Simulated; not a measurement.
# Al2O3 (P-3m1): reference runs

How does Al2O3 come out in PBE? The cell is run as given and disturbed.

Program: an electronic-structure code. These are calculated values, not measurements. Logs are shortened: lines on timing, memory, paths and dates and some standing lists are left out, and cuts for length are marked.

**1. The crystal as given**

Symmetry: P-3m1, No. 164, trigonal system. Conventional cell: a = 3.017 Å, b = 3.017 Å, c = 7.575 Å, α = 90.00°, β = 90.00°, γ = 120.00°. Al (site symmetry 3m) has 4 O at 1.68 to 1.84 Å as nearest neighbours. Around O (site symmetry -3m) lie 2 Al at 1.68 Å. O (site symmetry 3m) is surrounded by 3 Al at 1.84 Å.

Measurements of this composition are mostly on another form, of space group No. 167.

**2. Single point, PBE**

input.yaml

```yaml
crystal:
  lattice:
    - [3.017482544, 0.0, 0.0]
    - [-1.508741272, 2.6132165386, 0.0]
    - [0.0, 0.0, 7.5746360022]
  atoms:
    - { symbol: Al, position: [0.0, 0.0, 0.722049] }
    - { symbol: Al, position: [0.0, 0.0, 0.277951] }
    - { symbol: O, position: [0.0, 0.0, 0.5] }
    - { symbol: O, position: [0.6666666667, 0.3333333333, 0.800546] }
    - { symbol: O, position: [0.3333333333, 0.6666666667, 0.199454] }
hamiltonian:
  xc: pbe
  pseudopotentials: { kind: paw }
kpoints:
  mp_grid: { grid: [10, 10, 4] }
scf:
  occupations: { method: fermi_dirac, width: 0.05 }
output:
  forces: true
  stress: true
  eigenvalues: true
```

Potentials or basis: built-in PAW.

Command:

```sh
$ dft run input.yaml --threads 2 --pin off --max-ram 5120MiB --backend cpu --events-out ev --progress --plain --runs-dir out
```

The program printed:

```text
Warning: RAYON_NUM_THREADS=2 ignored (pool sized by the plan → 2); use --threads N
Engine: dft, x86_64-unknown-linux-gnu
Pseudopotentials: kind: paw
Pseudopotential: Al, paw, valence charge 3, recommended cutoff 420 eV (normal), Al.paw
Pseudopotential: O, paw, valence charge 6, recommended cutoff 420 eV (normal), O.paw
Functional definition: PBE
  parameter kappa = 0.804
  parameter beta = 0.06672455060314922
  exchange = pbe_x(kappa = kappa, mu = beta*pi^2/3)
  correlation = pbe_c(beta = beta)
Crystal: 5 atoms, lattice volume = 59.729 Å³
Basis set: ecut = 420 eV, 1165 PW (Γ), exchange–correlation on 48×48×108 points (8 copies of the dense FFT grid, shifted against one another)
Bands: 17, of which v1, the nominal top of the filled ones, is band 12 counted from 1 (11 counted from 0)
Symmetry: 12 space group operations
Space group: P-3m1 (ITA 164), of the structure as read, at distance tolerance 3.9e-5 Å
k-points: 50 of 400
Non-local potential: Al, projectors of the file, l = 0: 2, l = 1: 2, l = 2: 1
Non-local potential: O, projectors of the file, l = 0: 2, l = 1: 2, l = 2: 1
PAW form: soft (Blöchl's): semilocal exchange-correlation on the pseudo side does not see the compensation charge
PAW one-centre angular grid: Al, 110 points (default); XC on 64 Gauss nodes
PAW one-centre angular grid: O, 110 points (default); XC on 64 Gauss nodes
Initial density: superposition of atomic densities (neutral atoms: chi_scale 0, normalization atom), corrected by the library's trained network
Initial wavefunctions: pseudopotential atomic-orbital guess
Functional: x = pbe(κ = 0.804, μ = 0.2195149727645171), c = pbe(β = 0.06672455060314922)
SCF iter   1: F=—  HF=-2783.601536 eV  |F-HF|=—  |Δ(HF+E_count)|=         —  Δρ=1.87e-3  dr2=4.23e-3  ethr=1.77e-3  ⟨swp⟩=6.1  Hψ=5027  notcnv=0
preconditioner: auto → none  [insulator: Δε(μ)=2.386 eV  Ē_g=15.029 eV  σ=0.050 eV  W_gap=1.00  n_scr=4 (ndim 8)  ℏωp=23.5 eV  f_vac=0.037  D(μ)=0.00/eV (n_scr^D=0)  ε∞_Penn≈3.5]
SCF iter   2: F=—  HF=-2783.601657 eV  |F-HF|=—  |Δ(HF+E_count)|=   1.21e-4  Δρ=1.72e-3  dr2=1.21e-3  ethr=1.76e-5  ⟨swp⟩=2.4  Hψ=1891  notcnv=0  defer=37
SCF iter   3: F=—  HF=-2783.601666 eV  |F-HF|=—  |Δ(HF+E_count)|=   9.30e-6  Δρ=6.91e-4  dr2=2.10e-4  ethr=5.04e-6  ⟨swp⟩=2.2  Hψ=1239  notcnv=0  defer=37
SCF iter   4: F=—  HF=-2783.601752 eV  |F-HF|=—  |Δ(HF+E_count)|=   8.55e-5  Δρ=3.17e-4  dr2=3.39e-5  ethr=8.77e-7  ⟨swp⟩=2.2  Hψ=1135  notcnv=0  defer=37
SCF iter   5: F=—  HF=-2783.601955 eV  |F-HF|=—  |Δ(HF+E_count)|=   2.04e-4  Δρ=9.45e-5  dr2=2.86e-6  ethr=1.41e-7  ⟨swp⟩=2.0  Hψ=1301  notcnv=0  defer=37
SCF iter   6: F=—  HF=-2783.601958 eV  |F-HF|=—  |Δ(HF+E_count)|=   2.68e-6  Δρ=2.32e-5  dr2=1.23e-7  ethr=1.19e-8  ⟨swp⟩=2.0  Hψ=1205  notcnv=0  defer=37
SCF iter   7: F=-2783.601958 eV  HF=-2783.601958 eV  |F-HF|=1.02e-8  |Δ(HF+E_count)|=   2.76e-7  Δρ=4.29e-6  dr2=6.83e-9  ethr=4.17e-10  ⟨swp⟩=8.2  Hψ=4052  notcnv=0
SCF 1 converged in 7 iterations: F = -2783.601958 eV  dr2 = 6.83e-9
SCF converged after 7 iterations
Free energy (F): -2783.601958 eV
Harris-Foulkes:  -2783.601958 eV  (|F-HF|=1.02e-8)
Internal energy: -2783.601958 eV  (E = F + TS)
E sigma→0 (E₀):  -2783.601958 eV
Fermi energy:    6.218710 eV
--- Per-component energies (eV) ---
  E_band       = -57.784177
  E_kinetic    = 582.168316
  E_local      = -1328.311083  (includes V_loc(G=0)·N_el)
  E_nonlocal   = 163.487655
  E_hartree    = 492.441719
  E_xc         = -303.265361
  E_vxc        = -343.450387  (∫ρ·V_xc dr)
  E_paw        = -1410.907114  (= ΣΔE_a)
  E_vpaw       = -116.570678  (= ΣTr[D̂ρ^β])
  E_aug_tail   = 0.007492  (compensation charges beyond the density's cutoff)
  E_ewald      = -979.223582
  E_smearing   = -0.000000  (= −TS)
  E_closure    = -0.000000  (closes the sum)
  Σ components = -2783.601958   (vs F -2783.601958, Δ=0.00e0)
--- Forces (eV/Å), atoms counted from 1 ---
  atom   1  Al    -0.00000000     0.00000000    -0.12371144
  atom   2  Al     0.00000000    -0.00000000     0.12371144
  atom   3  O      0.00000000     0.00000000     0.00000000
  atom   4  O      0.00000000    -0.00000000    -0.08217810
  atom   5  O      0.00000000     0.00000000     0.08217810
  max |Σ_I F_I| component: 4.62e-33 eV/Å
--- Stress (GPa, compression-positive) ---
       -0.589721       0.000000      -0.000000
        0.000000      -0.589721       0.000000
       -0.000000       0.000000      -0.391458
  P = ⅓ Tr σ = -0.5236 GPa (-5.236 kbar)
--- Band table (eV; the first three rows and the last of 50) ---
  k-point 0: bands = ["-14.6048", "-14.4149", "-11.8631", "-0.8471", "0.5067", "1.2695", "1.2695", "1.2841", "1.2841", "2.6455", "4.9950", "4.9950", "7.2949", "9.2853", "12.3582", "15.5334", "15.6320"]
  k-point 1: bands = ["-14.5791", "-14.4440", "-11.8580", "-0.9752", "0.8429", "1.2668", "1.2668", "1.2873", "1.2873", "2.3571", "4.9949", "4.9949", "7.5981", "8.9734", "12.6513", "14.4694", "16.8027"]
  k-point 2: bands = ["-14.5239", "-14.5026", "-11.8530", "-1.0770", "1.2644", "1.2644", "1.2895", "1.2895", "1.3346", "1.8918", "4.9947", "4.9947", "8.2392", "8.3281", "13.1367", "13.7548", "16.9708"]
  k-point 49: bands = ["-13.5747", "-13.5672", "-11.3905", "-1.6804", "-1.2916", "-0.8873", "-0.6777", "1.2816", "1.4891", "1.7409", "3.4499", "3.6573", "11.5190", "11.8988", "12.6577", "14.7881", "15.6839"]
```

Run time: 3 s. Hardware: 2 threads of Intel Xeon at 2.50GHz (Skylake/Cascade Lake), shared host; peak memory 0.36 GiB.

Results:

```yaml
Free_energy: -2783.6020 eV
Pressure: -0.5 GPa
Largest_force: 0.124 eV/Å
Band_gap_on_the_k_mesh: 2.30 eV, direct
```

Forces in eV/Å, atoms in the order of the input:
```
Al   0.000  0.000 -0.124
Al   0.000  0.000  0.124
O    0.000  0.000  0.000
O    0.000  0.000 -0.082
O    0.000  0.000  0.082
```

Levels at points of the mesh, in eV from the valence-band top:
| k point | band 9 | band 10 | band 11 | band 12 | band 13 | band 14 | band 15 | band 16 |
| --- | --- | --- | --- | --- | --- | --- | --- | --- |
| (0.00, 0.00, 0.00) | -3.71 | -2.35 | 0.00 | 0.00 | 2.30 | 4.29 | 7.36 | 10.54 |
| (0.00, 0.00, -0.50) | -3.66 | -3.10 | 0.00 | 0.00 | 3.24 | 3.33 | 8.14 | 8.76 |
| (0.00, -0.50, 0.00) | -3.54 | -3.11 | -1.76 | -0.48 | 4.63 | 6.22 | 8.18 | 8.97 |
| (0.00, -0.50, -0.50) | -3.43 | -3.34 | -1.69 | -0.48 | 5.07 | 5.63 | 8.11 | 8.67 |

Caveat: the pressure holds a Pulay correction of +0.6 GPa for the finite cutoff.

**3. Single point, PBE (atoms moved at random, drawn with an rms of 0.05 Å)**

input.yaml

```yaml
crystal:
  lattice:
    - [3.017482544, 0.0, 0.0]
    - [-1.508741272, 2.6132165386, 0.0]
    - [0.0, 0.0, 7.5746360022]
  atoms:
    - { symbol: Al, position: [0.000979, -0.000185, 0.717071] }
    - { symbol: Al, position: [0.008584, 0.009738, 0.283464] }
    - { symbol: O, position: [0.000134, -0.006126, 0.501337] }
    - { symbol: O, position: [0.688147, 0.332192, 0.801502] }
    - { symbol: O, position: [0.329091, 0.66704, 0.196272] }
hamiltonian:
  xc: pbe
  pseudopotentials: { kind: paw }
kpoints:
  mp_grid: { grid: [10, 10, 4] }
scf:
  occupations: { method: fermi_dirac, width: 0.05 }
output:
  forces: true
  stress: true
  eigenvalues: true
  write_density: true
  write_potential: true
  elf: true
  volumetric_format: npy
```

Potentials or basis: built-in PAW.

Command:

```sh
$ dft run input.yaml --threads 2 --pin off --max-ram 5120MiB --backend cpu --events-out ev --progress --plain --runs-dir out
```

The program printed:

```text
Warning: RAYON_NUM_THREADS=2 ignored (pool sized by the plan → 2); use --threads N
Engine: dft, x86_64-unknown-linux-gnu
Pseudopotentials: kind: paw
Pseudopotential: Al, paw, valence charge 3, recommended cutoff 420 eV (normal), Al.paw
Pseudopotential: O, paw, valence charge 6, recommended cutoff 420 eV (normal), O.paw
Functional definition: PBE
  parameter kappa = 0.804
  parameter beta = 0.06672455060314922
  exchange = pbe_x(kappa = kappa, mu = beta*pi^2/3)
  correlation = pbe_c(beta = beta)
Crystal: 5 atoms, lattice volume = 59.729 Å³
Basis set: ecut = 420 eV, 1165 PW (Γ), exchange–correlation on 48×48×108 points (8 copies of the dense FFT grid, shifted against one another)
Bands: 17, of which v1, the nominal top of the filled ones, is band 12 counted from 1 (11 counted from 0)
Symmetry: 1 space group operations
Space group: P1 (ITA 1), of the structure as read, at distance tolerance 3.9e-5 Å
k-points: 204 of 400 (time reversal used)
Non-local potential: Al, projectors of the file, l = 0: 2, l = 1: 2, l = 2: 1
Non-local potential: O, projectors of the file, l = 0: 2, l = 1: 2, l = 2: 1
PAW form: soft (Blöchl's): semilocal exchange-correlation on the pseudo side does not see the compensation charge
PAW one-centre angular grid: Al, 110 points (default); XC on 64 Gauss nodes
PAW one-centre angular grid: O, 110 points (default); XC on 64 Gauss nodes
Initial density: superposition of atomic densities (neutral atoms: chi_scale 0, normalization atom), corrected by the library's trained network
Initial wavefunctions: pseudopotential atomic-orbital guess
Functional: x = pbe(κ = 0.804, μ = 0.2195149727645171), c = pbe(β = 0.06672455060314922)
SCF iter   1: F=—  HF=-2783.480567 eV  |F-HF|=—  |Δ(HF+E_count)|=         —  Δρ=1.71e-3  dr2=1.79e-3  ethr=1.77e-3  ⟨swp⟩=5.9  Hψ=20300  notcnv=0
preconditioner: auto → none  [insulator: Δε(μ)=3.005 eV  Ē_g=15.106 eV  σ=0.050 eV  W_gap=1.00  n_scr=4 (ndim 8)  ℏωp=23.5 eV  f_vac=0.043  D(μ)=0.00/eV (n_scr^D=0)  ε∞_Penn≈3.4]
SCF iter   2: F=—  HF=-2783.481483 eV  |F-HF|=—  |Δ(HF+E_count)|=   9.16e-4  Δρ=9.38e-4  dr2=2.73e-4  ethr=7.44e-6  ⟨swp⟩=2.0  Hψ=7758  notcnv=0
SCF iter   3: F=—  HF=-2783.481736 eV  |F-HF|=—  |Δ(HF+E_count)|=   2.53e-4  Δρ=4.37e-4  dr2=6.48e-5  ethr=1.14e-6  ⟨swp⟩=2.0  Hψ=4906  notcnv=0
SCF iter   4: F=—  HF=-2783.481447 eV  |F-HF|=—  |Δ(HF+E_count)|=   2.89e-4  Δρ=1.67e-4  dr2=1.41e-5  ethr=2.70e-7  ⟨swp⟩=2.0  Hψ=5003  notcnv=0
SCF iter   5: F=—  HF=-2783.481449 eV  |F-HF|=—  |Δ(HF+E_count)|=   2.13e-6  Δρ=6.26e-5  dr2=1.46e-6  ethr=5.87e-8  ⟨swp⟩=2.2  Hψ=5064  notcnv=0
SCF iter   6: F=-2783.481449 eV  HF=-2783.481449 eV  |F-HF|=1.07e-7  |Δ(HF+E_count)|=   5.94e-8  Δρ=1.46e-5  dr2=5.53e-8  ethr=4.17e-10  ⟨swp⟩=10.5  Hψ=24890  notcnv=0
SCF 1 converged in 6 iterations: F = -2783.481449 eV  dr2 = 5.53e-8
SCF converged after 6 iterations
Free energy (F): -2783.481449 eV
Harris-Foulkes:  -2783.481449 eV  (|F-HF|=1.07e-7)
Internal energy: -2783.481449 eV  (E = F + TS)
E sigma→0 (E₀):  -2783.481449 eV
Fermi energy:    5.934591 eV
--- Per-component energies (eV) ---
  E_band       = -59.029763
  E_kinetic    = 582.582172
  E_local      = -1327.499736  (includes V_loc(G=0)·N_el)
  E_nonlocal   = 163.767458
  E_hartree    = 491.203669
  E_xc         = -303.428459
  E_vxc        = -343.639624  (∫ρ·V_xc dr)
  E_paw        = -1410.998666  (= ΣΔE_a)
  E_vpaw       = -116.655417  (= ΣTr[D̂ρ^β])
  E_aug_tail   = 0.007489  (compensation charges beyond the density's cutoff)
  E_ewald      = -979.115376
  E_smearing   = -0.000000  (= −TS)
  E_closure    = -0.000000  (closes the sum)
  Σ components = -2783.481449   (vs F -2783.481449, Δ=0.00e0)
--- Forces (eV/Å), atoms counted from 1 ---
  atom   1  Al     0.71733734    -0.10636594     2.13911705
  atom   2  Al    -0.23458492    -0.23496507    -1.78787989
  atom   3  O      0.02290378    -0.02794945    -0.64966876
  atom   4  O     -0.76186346     0.11620390    -0.62973567
  atom   5  O      0.25620515     0.25308691     0.92812183
  max |Σ_I F_I| component: 4.54e-5 eV/Å
--- Stress (GPa, compression-positive) ---
       -2.767306      -1.481743      -1.992353
       -1.481749      -2.467392      -0.267872
       -1.992347      -0.267832       9.353363
  P = ⅓ Tr σ = 1.3729 GPa (13.729 kbar)
--- Band table (eV; the first three rows and the last of 204) ---
  k-point 0: bands = ["-14.4372", "-14.1870", "-12.4406", "-1.1901", "0.6442", "1.4470", "1.5159", "1.6516", "1.6968", "2.5735", "4.3539", "4.3698", "7.3579", "9.2842", "12.2838", "15.3199", "15.7094"]
  k-point 1: bands = ["-14.4087", "-14.2218", "-12.4326", "-1.2751", "0.9348", "1.4463", "1.5169", "1.6503", "1.6986", "2.2939", "4.3538", "4.3697", "7.6502", "8.9844", "12.5377", "14.4449", "16.7102"]
  k-point 2: bands = ["-14.3618", "-14.2750", "-12.4248", "-1.3493", "1.4296", "1.4447", "1.5170", "1.6473", "1.6995", "1.8064", "4.3535", "4.3694", "8.2657", "8.3653", "12.8964", "13.8640", "17.0087"]
  k-point 203: bands = ["-13.4569", "-13.4135", "-12.0821", "-2.2272", "-1.6550", "0.3266", "0.9522", "1.0260", "1.1371", "1.7715", "3.1514", "3.8977", "9.9048", "10.7452", "12.9897", "13.9474", "15.1963"]
```

v_z.tsv:

```text
# z_ang	v_es[eV]	v_tot[eV]
# format = dft-planar-average/11
# xc	pbe
# density_cutoff_ev	1680
# datasets	Al=:simpson_from_first_knot:soft	O=:simpson_from_first_knot:soft
# lattice	3.017482544	0.000000000	0.000000000
# lattice	-1.508741272	2.613216539	0.000000000
# lattice	0.000000000	0.000000000	7.574636002
# sites	5
# site	13	0.003233233	-0.000483445	5.431551813
# site	13	0.011209948	0.025447503	2.147136620
# site	8	0.009646892	-0.016008565	3.797445289
# site	8	1.575279780	0.868089628	6.071085905
# site	8	-0.013364430	1.743119960	1.486688957
0.000000	1.061835e1	6.737798e0
0.140271	1.059272e1	6.560396e0
0.280542	1.045669e1	5.870046e0
0.420813	1.022786e1	4.917774e0
0.561084	9.780945e0	3.613705e0
0.701355	9.128444e0	1.906881e0
[... 46 lines left out ...]
7.294094	1.045541e1	5.923245e0
7.434365	1.059101e1	6.588786e0
```

Run time: 22 s. Hardware: 2 threads of Intel Xeon at 2.50GHz (Skylake/Cascade Lake), shared host; peak memory 0.52 GiB.

Results:

| Item | Value |
| --- | --- |
| Free energy | -2783.4814 eV |
| Pressure | 1.4 GPa |
| Largest force | 2.259 eV/Å |
| Band gap on the k mesh | 2.99 eV, direct |

Forces in eV/Å, atoms in the order of the input:
```
Al   0.717 -0.106  2.139
Al  -0.235 -0.235 -1.788
O    0.023 -0.028 -0.650
O   -0.762  0.116 -0.630
O    0.256  0.253  0.928
```

Levels at points of the mesh, in eV from the valence-band top:
```csv
k point,band 10,band 11,band 12,band 13,band 14,band 15
"(0.00, 0.00, 0.00)",-1.80,-0.02,0.00,2.99,4.91,7.91
"(0.00, 0.00, -0.50)",-2.56,-0.02,0.00,3.90,4.00,8.53
"(0.00, -0.50, 0.00)",-2.35,-1.37,-0.47,5.21,6.85,8.86
"(0.00, -0.50, -0.50)",-2.57,-1.26,-0.47,5.55,6.38,8.62
"(-0.50, 0.00, 0.00)",-2.37,-1.38,-0.47,5.21,6.91,8.84
"(-0.50, 0.00, -0.50)",-2.55,-1.31,-0.47,5.59,6.40,8.64
"(-0.50, -0.50, 0.00)",-2.34,-1.36,-0.48,5.22,6.81,8.89
"(-0.50, -0.50, -0.50)",-2.60,-1.22,-0.47,5.54,6.38,8.62
```

Caveat: the pressure holds a Pulay correction of +0.6 GPa for the finite cutoff. A k mesh can miss the band edges.
